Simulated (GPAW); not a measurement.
# VRu in GPAW: convergence with bands over the usual count

Input of the first run (bands over the usual count 0.72); the others differ in this setting and in those tied to it:

File run.py:

```python
from ase.dft.bandgap import bandgap
from ase.io import read, write
from ase.units import GPa
from gpaw import GPAW, PW, setup_paths

setup_paths.insert(0, '.')

atoms = read('VRu.xyz')
atoms.set_initial_magnetic_moments([1.0, 2.0])

calc = GPAW(mode=PW(600),
            xc='PBEsol',
            kpts={'size': (7, 7, 7), 'gamma': True},
            occupations={'name': 'fermi-dirac', 'width': 0.05},
            nbands=20,
            convergence={'density': 1e-05, 'energy': 1e-05},
            maxiter=100,
            txt='gpaw.txt')
atoms.calc = calc
energy = atoms.get_potential_energy()
forces = atoms.get_forces()
stress = atoms.get_stress()
calc.write('gs.gpw')
write('result.traj', atoms)
print(f'Energy: {energy:.6f} eV')
print('Forces (eV/A):')
print(forces.round(4))
print('Stress (GPa):', (stress / GPa).round(3))
print('Moments:', calc.get_magnetic_moments().round(3))
print('Fermi level:', round(calc.get_fermi_level(), 4), 'eV')
print(f'Gap: {bandgap(calc)[0]:.4f} eV, direct: {bandgap(calc, direct=True)[0]:.4f} eV')
```

File VRu.xyz:

```xyz
2
Lattice="2.9900000000 0.0000000000 0.0000000000 0.0000000000 2.9900000000 0.0000000000 0.0000000000 0.0000000000 2.9900000000" Properties=species:S:1:pos:R:3 pbc="T T T"
Ru     0.0000000000      0.0000000000      0.0000000000
V      1.4950000000      1.4950000000      1.4950000000
```

Potentials or basis: PAW data sets generated in the run's folder for this functional, pw.

Command:

```sh
$ gpaw-setup -f PBEsol Ru V
$ OMP_NUM_THREADS=1 python run.py
```

Hardware: 1 thread of Arm Neoverse V1, on a shared host.

| bands over the usual count | energy less the tightest run, at zero smearing (meV/atom) | SCF cycles | CPU time (s) | peak memory (GiB) |
| --- | --- | --- | --- | --- |
| 0.72 | 0.00 | 16 | 31 | 0.16 |
| 0.8 | 0.00 | 16 | 34 | 0.16 |
| 0.9 | 0.00 | 15 | 36 | 0.16 |
| 1 | 0.00 | 16 | 41 | 0.16 |
| 1.3 | 0.00 | 15 | 48 | 0.17 |
| 1.7 | 0.00 | 14 | 57 | 0.17 |
| 2.5 | 0.00 | 16 | 95 | 0.18 |

Against the tightest run, the energy stays within 1 meV/atom from 0.72 on. The tightest run that finished is the yardstick and may itself not be fully converged.
